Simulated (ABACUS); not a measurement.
# Cr (Im-3m) in ABACUS: a series of runs

The runs below take Cr through single point, relaxation of cell and atoms, with MS2, WC.

Everything below comes from runs of ABACUS 3.10.1. Logs are shortened: lines on timing, memory, paths and dates and some standing lists are left out, and cuts for length are marked.

### 1 Starting point

It takes space group Im-3m (No. 229, cubic). The conventional cell has a = 2.969 Å, b = 2.969 Å, c = 2.969 Å, α = 90.00°, β = 90.00°, γ = 90.00°. Cr (site symmetry m-3m) is surrounded by 8 Cr at 2.57 Å.

### 2 Single point, MS2, collinear spin, ferromagnetic start

File INPUT:

```
INPUT_PARAMETERS
suffix              Cr
calculation         scf
basis_type          pw
pseudo_dir          ./
symmetry            1
dft_functional      MGGA_X_MS2+GGA_C_REGTPSS
ecutwfc             110
pseudo_rcut         10
nspin               2
nbands              19
ks_solver           dav
smearing_method     fd
smearing_sigma      0.00367493
scf_thr             1e-08
scf_nmax            100
mixing_type         broyden
mixing_beta         0.4
cal_force           1
cal_stress          1
mixing_tau          1
out_chg             1
kpar                4
```

File STRU:

```
ATOMIC_SPECIES
Cr 51.9961 Cr_ONCV_PBE-1.2.upf

LATTICE_CONSTANT
1.8897261246

LATTICE_VECTORS
-1.4844496776 1.4844496776 1.4844496776
1.4844496776 -1.4844496776 1.4844496776
1.4844496776 1.4844496776 -1.4844496776

ATOMIC_POSITIONS
Cartesian

Cr
0.0
1
0.0000000000 0.0000000000 0.0000000000 1 1 1 mag 3
```

File KPT:

```
K_POINTS
0
Gamma
8 8 8 0 0 0
```

Potentials or basis: SG15 ONCV 1.2 PBE, plane waves.

On the command line:

```console
$ OMP_NUM_THREADS=1 mpirun -np 4 abacus > log
```

running log:

```text
ABACUS v3.10.1

               Atomic-orbital Based Ab-initio Computation at UStc

 ------------------------------------------------------------------------------------

 READING GENERAL INFORMATION
                           global_out_dir = OUT.Cr/
                           global_in_card = INPUT
                               pseudo_dir = ./
                              orbital_dir =
                                    DSIZE = 4
                                    GSIZE = 1

 READING UNITCELL INFORMATION
                                    ntype = 1
                  lattice constant (Bohr) = 1.88973
              lattice constant (Angstrom) = 1

 READING ATOM TYPE 1
                               atom label = Cr
                      L=0, number of zeta = 1
                      L=1, number of zeta = 1
                      L=2, number of zeta = 1
             number of atom for this type = 1
               magnetization of element 1 = 3

                        TOTAL ATOM NUMBER = 1
CARTESIAN COORDINATES ( UNIT =       1.889726124600 Bohr ).
    atom                   x                   y                   z     mag                  vx                  vy                  vz
tauc_Cr1            0.0000000000        0.0000000000        0.0000000000  3.0000        0.0000000000        0.0000000000        0.0000000000

                          Volume (Bohr^3) = 88.2984
                             Volume (A^3) = 13.0845

 Lattice vectors: (Cartesian coordinate: in unit of a_0)
             -1.48445            +1.48445            +1.48445
             +1.48445            -1.48445            +1.48445
             +1.48445            +1.48445            -1.48445
 Reciprocal vectors: (Cartesian coordinate: in unit of 2 pi/a_0)
                   +0           +0.336825           +0.336825
            +0.336825                  +0           +0.336825
            +0.336825           +0.336825                  +0
 The esolver type has been set to : ksdft_pw

                PAO radial cut off (Bohr) = 10

 Read in pseudopotential file is Cr_ONCV_PBE-1.2.upf
                     pseudopotential type = NC
          exchange-correlation functional = PBE
                 nonlocal core correction = 0
                        valence electrons = 14
                                     lmax = 2
                           number of zeta = 0
                     number of projectors = 6
                           L of projector = 0
                           L of projector = 0
                           L of projector = 1
                           L of projector = 1
                           L of projector = 2
                           L of projector = 2
 XC functional updated to : MGGA_X_MS2+GGA_C_REGTPSS
          exchange-correlation functional = MGGA_X_MS2+GGA_C_REGTPSS
     initial pseudo atomic orbital number = 0
 The readin total magnetization is 3

 SETUP THE ELECTRONS NUMBER
            electron number of element Cr = 14
      total electron number of element Cr = 14
            AUTOSET number of electrons:  = 14
                           occupied bands = 7
                                   NBANDS = 19
                                   NLOCAL = 9

%%%%%%%%%%%%%%%%%%%%%%%%%%%%%%%%%%%%%%%%%%%%%%%%%%%%%%%%%%%%%%%%%%%%%%%%%%%%%%%%%%%%%%%%%%%%%%%%%%%%%%%%%%
 Warning: the number of valence electrons in pseudopotential > 6 for Cr: [Ar] 3d5 4s1
 Pseudopotentials with additional electrons can yield (more) accurate outcomes, but may be less efficient.
 If you're confident that your chosen pseudopotential is appropriate, you can safely ignore this warning.
%%%%%%%%%%%%%%%%%%%%%%%%%%%%%%%%%%%%%%%%%%%%%%%%%%%%%%%%%%%%%%%%%%%%%%%%%%%%%%%%%%%%%%%%%%%%%%%%%%%%%%%%%%

 SETUP THE PLANE WAVE BASIS
 energy cutoff for charge/potential (unit:Ry) = 440
            fft grid for charge/potential = [ 36, 36, 36 ]
                        fft grid division = [ 1, 1, 1 ]
        big fft grid for charge/potential = [ 36, 36, 36 ]
                                     nbxx = 46656
                                     nrxx = 46656

 SETUP PLANE WAVES FOR CHARGE/POTENTIAL
                    number of plane waves = 13811
                         number of sticks = 781

 PARALLEL PW FOR CHARGE/POTENTIAL
     PROC   COLUMNS(POT)             PW
        1            781          13811
 --------------- sum -------------------
        1            781          13811
                            number of |g| = 163
                                  max |g| = 39.7079
                                  min |g| = 0

----------- Double Check Mixing Parameters Begin ------------
mixing_type: broyden
mixing_beta: 0.4
mixing_gg0: 1
mixing_gg0_min: 0.1
mixing_beta_mag: 1.6
mixing_gg0_mag: 0
mixing_ndim: 8
----------- Double Check Mixing Parameters End ------------

 LATTICE VECTORS: (CARTESIAN COORDINATE: IN UNIT OF A0)
             -1.48445            +1.48445            +1.48445
             +1.48445            -1.48445            +1.48445
             +1.48445            +1.48445            -1.48445
                       right hand lattice = 1
                                   NORM_A = 2.57114
                                   NORM_B = 2.57114
                                   NORM_C = 2.57114
                           ALPHA (DEGREE) = 109.471
                           BETA  (DEGREE) = 109.471
                           GAMMA (DEGREE) = 109.471

 The lattice vectors have been changed (STRU_SIMPLE.cif)

(for optimal symmetric configuration:)
                             BRAVAIS TYPE = 2
                     BRAVAIS LATTICE NAME = 02. Cubic I (body-centered)
                                    ibrav = 2
                                    IBRAV = 2
                                  BRAVAIS = BODY CENTERED CUBIC
                       LATTICE CONSTANT A = 2.9689
Original cell was already a primitive cell.
                        ROTATION MATRICES = 48
              PURE POINT GROUP OPERATIONS = 48
                   SPACE GROUP OPERATIONS = 48
                              POINT GROUP = O_h
               POINT GROUP IN SPACE GROUP = O_h

 SETUP K-POINTS
                                    nspin = 2
                   Input type of k points = Monkhorst-Pack(Gamma)
                                   nkstot = 512
                       right hand lattice = 1
(for reciprocal lattice: )
                             BRAVAIS TYPE = 3
                     BRAVAIS LATTICE NAME = 03. Cubic F (face-centered)
                                    ibrav = 3
                       right hand lattice = 1
(for k-lattice: )
                             BRAVAIS TYPE = 3
                     BRAVAIS LATTICE NAME = 03. Cubic F (face-centered)
                                    ibrav = 3
                       right hand lattice = 1
                        ROTATION MATRICES = 48
                               nkstot_ibz = 29
K-POINTS REDUCTION ACCORDING TO SYMMETRY
     IBZ    DIRECT_X    DIRECT_Y    DIRECT_Z  WEIGHT  ibz2bz
       1  0.00000000  0.00000000  0.00000000  0.0020       0
       2 -0.12500000  0.12500000  0.00000000  0.0234       1
       3 -0.25000000  0.25000000  0.00000000  0.0234       2
       4 -0.37500000  0.37500000  0.00000000  0.0234       3
       5  0.50000000  0.50000000  0.00000000  0.0117       4
       6 -0.25000000  0.12500000  0.12500000  0.0469       9
[... 21 lines left out ...]
      28  0.50000000  0.50000000  0.37500000  0.0234     228
      29  0.50000000  0.50000000  0.50000000  0.0020     292

                               nkstot now = 29
[... K-POINTS DIRECT COORDINATES: 29 rows ...]

           k-point number in this process = 8
       minimum distributed K point number = 7
[... stars of the k points ...]
                             nks(nspin=2) = 16
                          nkstot(nspin=2) = 58

[... K-POINTS CARTESIAN COORDINATES: 16 rows ...]

[... K-POINTS DIRECT COORDINATES: 16 rows ...]

 SETUP PLANE WAVES FOR WAVE FUNCTIONS
     energy cutoff for wavefunc (unit:Ry) = 110
              fft grid for wave functions = [ 36, 36, 36 ]
                    number of plane waves = 2491
                         number of sticks = 249

 PARALLEL PW FOR WAVE FUNCTIONS
     PROC   COLUMNS(POT)             PW
        1            249           2491
 --------------- sum -------------------
        1            249           2491

 SETUP NONLOCAL PSEUDOPOTENTIALS IN PLANE WAVE BASIS
 Cr non-local projectors:
 projector 1 L=0
 projector 2 L=0
 projector 3 L=1
 projector 4 L=1
 projector 5 L=2
 projector 6 L=2
      TOTAL NUMBER OF NONLOCAL PROJECTORS = 18

 Init Non-Local PseudoPotential table :
 Init Non-Local-Pseudopotential done.

                                     npwx = 1734

 -------------------------------------------
 SELF-CONSISTENT
 -------------------------------------------
                                 init_chg = atomic

 PW ALGORITHM --------------- ION=   1  ELEC=   1--------------------------------
          total magnetism (Bohr mag/cell) = 1.42751
       absolute magnetism (Bohr mag/cell) = 1.42751
                        nelec for spin up = 7.71375
                      nelec for spin down = 6.28625

 Density error is 0.235785867963
                          Error Threshold = 0.01
----------------------------------------------------------
     Energy           Rydberg                 eV
----------------------------------------------------------
 E_KohnSham     -165.6613525999      -2253.9383337458
 E_Harris       -169.2821088244      -2303.2012494679
 E_Fermi        1.5231106134         20.7229830268
----------------------------------------------------------
[... 343 lines left out ...]
 Density error is 5.91965576794e-09
                          Error Threshold = 1.09115111281e-10
----------------------------------------------------------
     Energy           Rydberg                 eV
----------------------------------------------------------
 E_KohnSham     -166.0426790790      -2259.1265466597
 E_KS(sigma->0) -166.0422963410      -2259.1213392420
 E_Harris       -166.0423624461      -2259.1222386478
 E_band         -11.3205441961       -154.0239055273
 E_one_elec     -53.8496268156       -732.6617598663
 E_Hartree      32.4108359081        440.9720452930
 E_xc           -17.4662148563       -237.6400445377
 E_Ewald        -127.1369078392      -1729.7863727134
 E_entropy(-TS) -0.0007654760        -0.0104148353
 E_descf        0.0000000000         0.0000000000
 E_exx          0.0000000000         0.0000000000
 E_Fermi        1.4997404641         20.4050158335
----------------------------------------------------------

 charge density convergence is achieved
 final etot is -2259.1265467 eV
 EFERMI = 20.405015834 eV

 STATE ENERGY(eV) AND OCCUPATIONS    NSPIN == 2
SPIN UP :
 1/8 kpoint (Cartesian) = 0.0000 0.0000 0.0000 (1721 pws)
       1       -56.0303     0.00195312
       2       -25.8736     0.00195312
       3       -25.8736     0.00195312
       4       -25.8736     0.00195312
       5        11.8275     0.00195312
       6        17.3622     0.00195312
[... 11 lines left out ...]
      18        50.6760        0.00000
      19        51.7445        0.00000
[... 88 lines left out ...]
       3       -25.9399      0.0468750
       4       -25.8958      0.0468750
       5        13.5391      0.0468750
       6        16.9723      0.0468750
[... 11 lines left out ...]
      18        52.0817        0.00000
      19        56.2295        0.00000

[... levels at 10 further k points ...]

------------------------------------------------------------------------------------------
 TOTAL-FORCE (eV/Angstrom)
------------------------------------------------------------------------------------------
                       Cr1         0.0000000000         0.0000000000         0.0000000000
------------------------------------------------------------------------------------------

----------------------------------------------------------------
 TOTAL-STRESS (KBAR)
----------------------------------------------------------------
      2181.3626812425        -0.0000000000        -0.0000000000
         0.0000000000      2181.3626812425         0.0000000000
         0.0000000000         0.0000000000      2181.3626812425
----------------------------------------------------------------
 TOTAL-PRESSURE: 2181.362681 KBAR

 --------------------------------------------
 !FINAL_ETOT_IS -2259.1265466597074010 eV
 --------------------------------------------
```

It took 96 s on 4 MPI ranks of Intel Xeon Platinum 8488C (Sapphire Rapids), shared host; peak memory 0.4 GiB.

The run converged, but a check on its numbers failed (symmetry, net force, bounds or a known fault of this set-up), so they aren't taken as properties of the crystal.

Caveat: the k mesh is coarse (spacing up to 0.37 Å⁻¹), so the values aren't converged; the pressure on the cell as given is tens of GPa; the potentials were made for another functional, which shifts forces and pressure.

### 3 Single point, WC, collinear spin, ferromagnetic start

Changes to INPUT since step 2:

```diff
@@ -6,4 +6,4 @@
 symmetry            1
-dft_functional      MGGA_X_MS2+GGA_C_REGTPSS
-ecutwfc             110
+dft_functional      wc
+ecutwfc             95
 pseudo_rcut         10
@@ -20,3 +20,2 @@
 cal_stress          1
-mixing_tau          1
 out_chg             1
```

File STRU:

```
ATOMIC_SPECIES
Cr 51.9961 24_Cr_14_1.7_2.1_pbe_n_v1.0.upf

LATTICE_CONSTANT
4.8587547043

LATTICE_VECTORS
-0.5773502692 0.5773502692 0.5773502692
0.5773502692 -0.5773502692 0.5773502692
0.5773502692 0.5773502692 -0.5773502692

ATOMIC_POSITIONS
Cartesian

Cr
0.0
1
0.0000000000 0.0000000000 0.0000000000 1 1 1 mag 3
```

File KPT:

```
K_POINTS
0
Gamma
10 10 10 0 0 0
```

Potentials or basis: SPMS ONCV 1.0 PBE, plane waves.

On the command line:

```console
$ OMP_NUM_THREADS=1 mpirun -np 4 abacus > log
```

Wall time 4.4 s (4 MPI ranks of AMD EPYC 9R45 (Zen 5), shared host); peak memory 0.32 GiB.

The run converged. Its results:

```
Free energy            : -2342.8843 eV
Pressure               : -49.7 GPa
Band gap on the k mesh : none (metal or under the smearing width)
Net moment             : 0.00 μB per cell
Absolute moment        : 0.00 μB per cell
```

Levels at points of the mesh, in eV from the Fermi level:
Spin up:
| k point | band 5 | band 6 | band 7 | band 8 | band 9 | band 10 |
| --- | --- | --- | --- | --- | --- | --- |
| (0.00, 0.00, 0.00) | -7.91 | -0.79 | -0.79 | -0.79 | 0.89 | 0.89 |
| (0.50, 0.50, 0.00) | -4.15 | -2.16 | 0.39 | 0.91 | 1.19 | 2.53 |
| (0.50, 0.50, 0.50) | -3.90 | -3.90 | 2.18 | 2.18 | 2.18 | 9.03 |
Spin down:
```csv
k point,band 5,band 6,band 7,band 8,band 9,band 10
"(0.00, 0.00, 0.00)",-7.91,-0.79,-0.79,-0.79,0.89,0.89
"(0.50, 0.50, 0.00)",-4.15,-2.16,0.39,0.91,1.19,2.53
"(0.50, 0.50, 0.50)",-3.90,-3.90,2.18,2.18,2.18,9.03
```

Caveat: the starting moments collapsed, and a magnetic state may lie lower; the pressure on the cell as given is tens of GPa; the potentials were made for another functional, which shifts forces and pressure.

### 4 Relaxation of cell and atoms, WC, collinear spin, ferromagnetic start

File run_abacus.py:

```python
"""ABACUS run from a structure file: ASE reads it, the script writes STRU, KPT and INPUT."""
import re
import subprocess
from ase.io import read
from ase.units import Bohr

atoms = read("POSCAR")
atoms = atoms[(-atoms.numbers).argsort(kind="stable")]  # ABACUS lists atoms element by element
pseudo = {'Cr': '24_Cr_14_1.7_2.1_pbe_n_v1.0.upf'}
orbital = {}
magmoms = [3.0]
kmesh = [10, 10, 10]
params = {
    'suffix': 'Cr',
    'calculation': 'cell-relax',
    'basis_type': 'pw',
    'pseudo_dir': './',
    'symmetry': 1,
    'dft_functional': 'wc',
    'ecutwfc': 95,
    'pseudo_rcut': 10,
    'nspin': 2,
    'nbands': 13,
    'ks_solver': 'dav',
    'smearing_method': 'fd',
    'smearing_sigma': 0.00367493,
    'scf_thr': 1e-08,
    'scf_nmax': 100,
    'mixing_type': 'broyden',
    'mixing_beta': 0.4,
    'cal_force': 1,
    'cal_stress': 1,
    'relax_nmax': 60,
    'force_thr_ev': 0.02,
    'relax_method': 'cg',
    'out_stru': 1,
    'stress_thr': 0.5,
    'kpar': 4,
}

symbols = atoms.get_chemical_symbols()
elements = list(dict.fromkeys(symbols))
lines = ["ATOMIC_SPECIES"] + [f"{e} {atoms.get_masses()[symbols.index(e)]:.4f} {pseudo[e]}" for e in elements]
if orbital:
    lines += ["", "NUMERICAL_ORBITAL"] + [orbital[e] for e in elements]
lines += ["", "LATTICE_CONSTANT", f"{1 / Bohr:.10f}", "", "LATTICE_VECTORS"]
lines += [" ".join(f"{x:.10f}" for x in v) for v in atoms.cell]
lines += ["", "ATOMIC_POSITIONS", "Direct"]
for e in elements:
    lines += ["", e, "0.0", str(symbols.count(e))]
    for i, p in enumerate(atoms.get_scaled_positions(wrap=False)):
        if symbols[i] == e:
            mag = "" if magmoms is None else " mag " + " ".join(str(x) for x in (magmoms[i] if isinstance(magmoms[i], list) else [magmoms[i]]))
            lines.append(" ".join(f"{x:.10f}" for x in p) + " 1 1 1" + mag)
open("STRU", "w").write("\n".join(lines) + "\n")
open("KPT", "w").write("K_POINTS\n0\nGamma\n%d %d %d 0 0 0\n" % tuple(kmesh))
open("INPUT", "w").write("INPUT_PARAMETERS\n" + "".join(f"{k:<20s}{v}\n" for k, v in params.items()))

done = subprocess.run(['mpirun', '-np', '4', 'abacus'])
if done.returncode:
    raise SystemExit(done.returncode)
log = open("OUT.Cr/running_cell-relax.log").read()
print("final energy (eV):", re.findall(r"FINAL_ETOT_IS (\S+)", log))
```

File POSCAR:

```
Cr
1.0
   -1.4844496776      1.4844496776      1.4844496776
    1.4844496776     -1.4844496776      1.4844496776
    1.4844496776      1.4844496776     -1.4844496776
Cr
1
Direct
    0.0000000000      0.0000000000      0.0000000000
```

On the command line:

```console
$ OMP_NUM_THREADS=1 python run_abacus.py > log
```

Run time: 20 s. Hardware: 4 MPI ranks of AMD EPYC 9R45 (Zen 5), shared host; peak memory 0.36 GiB.

It converged, with:

* Free energy: -2343.3842 eV
* Relaxed volume: 10.44 Å³/atom
* Relaxed cell: a = 2.385 Å, b = 2.385 Å, c = 2.385 Å, α = 109.47°, β = 109.47°, γ = 109.47°
* Space group after relaxing (to 0.05 Å): Im-3m (No. 229)
* Energy gained by relaxing: 499.8 meV/atom
* Ionic steps: 8
* Pressure after relaxing: 0.0 GPa
* Band gap on the k mesh: none (metal or under the smearing width)
* Net moment: 0.00 μB per cell
* Absolute moment: 0.00 μB per cell

The path:
```csv
step,energy change (eV),largest force (eV/Å),pressure (GPa),volume (Å³)
1,0.0000,0.0000,-49.75,13.08
2,2.6223,0.0000,378.06,6.62
3,-0.4852,0.0000,-11.87,10.83
4,-0.4976,0.0000,-4.79,10.59
5,-0.4985,0.0000,-3.65,10.56
6,-0.4998,0.0000,-0.32,10.45
7,-0.4997,0.0000,1.13,10.41
8,-0.4998,0.0000,0.01,10.44
```

Final structure:
```xyz
1
Lattice="-1.3770 1.3770 1.3770 1.3770 -1.3770 1.3770 1.3770 1.3770 -1.3770" Properties=species:S:1:pos:R:3 pbc="T T T"
Cr    0.0000    0.0000    0.0000
```

Levels at points of the mesh, in eV from the Fermi level:
Spin up:
| k point | band 3 | band 4 | band 5 | band 6 | band 7 | band 8 | band 9 |
| --- | --- | --- | --- | --- | --- | --- | --- |
| (0.00, 0.00, 0.00) | -42.48 | -42.48 | -8.74 | -1.08 | -1.08 | -1.08 | 1.24 |
| (0.50, 0.50, 0.00) | -42.88 | -42.49 | -5.29 | -2.96 | 0.93 | 1.31 | 1.69 |
| (0.50, 0.50, 0.50) | -43.36 | -43.36 | -5.29 | -5.29 | 2.99 | 2.99 | 2.99 |
Spin down:
```csv
k point,band 5,band 6,band 7,band 8,band 9
"(0.00, 0.00, 0.00)",-8.74,-1.08,-1.08,-1.08,1.24
"(0.50, 0.50, 0.00)",-5.28,-2.96,0.93,1.31,1.69
"(0.50, 0.50, 0.50)",-5.29,-5.29,2.99,2.99,2.99
```

Caveat: the volume moved by over 15 %; the starting moments collapsed, and a magnetic state may lie lower; the potentials were made for another functional, which shifts forces and pressure.
